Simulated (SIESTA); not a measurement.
Crystal: CsTiS2.

```
Cs Ti S
1.0
     1.86508    1.07680    7.96478
    -1.86508    1.07680    7.96478
     0.00000   -2.15360    7.96478
Cs Ti S
1 1 2
Cartesian
  0.0000 0.0000 19.9078
  0.0000 0.0000 0.0592
  0.0000 0.0000 9.3624
  0.0000 0.0000 14.6362
```

The cell comes from a database or a generator and needn't be the stable form of this composition.

```yaml
Program: SIESTA 5.4.2
Task: single point
Functional: PBE
Potentials_or_basis: PseudoDojo 0.4 standard (PBE files)
Basis: DZP (energy shift 0.003 Ry; two zetas on semicore shells; d shell added on Cs)
Grid_cutoff: 800 Ry
Energy_shift: 0.003 Ry
k_mesh: 8 × 8 × 8
Occupations: fermi-dirac, width 0.05 eV
Spin: no spin polarisation
```

On this cell: pressure -0.4 GPa; largest force 0.200 eV/Å; band gap on the k mesh none (metal or under the smearing width).

The same run follows on a disturbed copy (atoms moved at random, drawn with an rms of 0.05 Å):

```
CELL_PARAMETERS angstrom
1.86508 1.07680 7.96478
-1.86508 1.07680 7.96478
0.00000 -2.15360 7.96478
ATOMIC_POSITIONS crystal
Cs 0.83530 0.81698 0.84875
Ti 0.01470 0.97840 0.01730
S 0.38554 0.39230 0.40132
S 0.59540 0.62860 0.61126
```

Task: What does the disturbed cell give?

Result: The energy (extrapolated to zero smearing) moves by +6.7 meV/atom; pressure -0.6 GPa; largest force 0.396 eV/Å; band gap on the k mesh none (metal or under the smearing width).

Forces on the atoms (eV/Å):
```
Cs  -0.100  0.046  0.009
Ti  -0.357  0.095 -0.143
S    0.166 -0.042  0.005
S    0.291 -0.099  0.128
```

Stress tensor (GPa, compression positive):
```
-1.05  0.14 -0.30
 0.14 -0.98  0.12
-0.30  0.12  0.25
```

Caveats: the basis of atomic orbitals isn't converged, which shifts pressures, moduli and gaps.

Of two timed runs behind this (PBE single point; inputs of 4 atoms), the shorter took 11 min of wall time and the longer 12 min, on one thread of AMD EPYC 7R32 (Zen 2). Launch command: `siesta CsTiS2.fdf > CsTiS2.out 2>&1`. The hosts were shared, so the times are rough.
